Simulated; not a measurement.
Hf3N4 stretched along one axis: stress and gap

Cell: a structure deposited in the COD, its atoms then relaxed with PBE in this cell.

```
Hf N
1.0
    -3.35050    3.35050    3.35050
     3.35050   -3.35050    3.35050
     3.35050    3.35050   -3.35050
Hf N
6 8
Direct
  0.25000 0.62500 0.37500
  0.37500 0.25000 0.62500
  0.75000 0.87500 0.12500
  0.12500 0.75000 0.87500
  0.62500 0.37500 0.25000
  0.87500 0.12500 0.75000
  0.13556 0.13556 0.13556
  0.86444 0.50000 0.00000
  0.50000 0.00000 0.36444
  0.00000 0.86444 0.50000
  0.36444 0.50000 0.00000
  0.63556 0.63556 0.63556
  0.00000 0.36444 0.50000
  0.50000 0.00000 0.86444
```

Atom numbers follow the list; atoms alike are taken as one site, whose name carries the number of the first.

Method: Kohn–Sham DFT, PBE, plane waves and PAW, scalar-relativistic, 420 eV cutoff, Γ-centred 6×6×6 k-points, Fermi–Dirac smearing 0.02 eV.

The cell is stretched along z (the third Cartesian axis of the run's cell), x and y held, and the ions relax again each time. Tension counts as positive.

| strain along z (%) | stress along z (GPa) | stress along x (GPa) | gap on the k-mesh (eV) |
| --- | --- | --- | --- |
| -3 | -18.3 | -8.4 | 0.87 |
| -2 | ? | ? | ? |
| -1 | -7.8 | -4.8 | 1.00 |
| 0 | -3.4 | -3.4 | 1.05 |
| +1 | 0.8 | -1.9 | 1.01 |
| +2 | 4.2 | -0.9 | 0.96 |
| +3 | 7.2 | 0.0 | 0.93 |

(1) Estimate the row at -2 % from the others.

Results:

(1) stress along z (GPa): -12.8; stress along x (GPa): -6.5; gap on the k-mesh (eV): 0.94. Worked: parabolas through the other 6 rows give -12.8 and -6.5 GPa at -2 %. Their slopes at zero strain are 426 GPa (C₁₁) and 140 GPa (C₁₂). They hold at this cell, where the calculated pressure is 3.4 GPa. The gap follows one line under compression (59 meV per per cent of strain) and another under tension (-40), as when strain splits band edges that were equal; the line on its own side gives 0.94 eV for the withheld row.

PBE gaps are too small, by a third to a half in many semiconductors; their changes with strain are better.

All values belong to this cell and structure model.

Run times: 7 timed runs behind this (inputs of 14 atoms) took 43 to 99 s of wall time each (median 70 s), on 4 threads of Arm Neoverse V1. Launch command: `dft run input.yaml --threads 4 --pin off --max-ram 8192MiB --backend cpu --events-out ev --progress --plain --runs-dir out`. The hosts were shared with other jobs. The program was a development build.
